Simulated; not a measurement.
Crystal: AlRh.

```
Rh Al
1.0
     2.97732    0.00000    0.00000
     0.00000    2.97732    0.00000
     0.00000    0.00000    2.97732
Rh Al
1 1
Cartesian
  1.4887 1.4887 1.4887
  0.0000 0.0000 0.0000
```

The cell comes from a database or a generator and needn't be the stable form of this composition.

Base run:

- Program: an electronic-structure code
- Functional: LDA
- Potentials or basis: built-in PAW
- Cutoff: 420 eV (not typed: the program's choice for these potentials)
- k mesh: 9 × 9 × 9
- Occupations: fermi-dirac, width 0.05 eV
- Spin: no spin polarisation

Its results: band gap on the k mesh none (metal or under the smearing width); pressure -6.2 GPa.

Problem. The run is repeated on the same cell with these changes: functional from LDA to BLYP. What comes out?

Solution. Band gap on the k mesh none (metal or under the smearing width); pressure 11.6 GPa.

BLYP binds less tightly than LDA, so the same cell stands under more pressure.

Caveats: the PAW data sets come from PBE, with cores solved anew for the run's functional, which leaves a small shift of forces and pressure.

Wall-clock times with 2 atoms in the input: BLYP band structure, 0.62 s on 2 threads of Intel Xeon 6975P-C (Granite Rapids); LDA band structure, 0.82 s on 2 threads of Intel Xeon Platinum 8375C (Ice Lake). Each time covers all that its run computed. The hosts were shared, and the program was a development build.
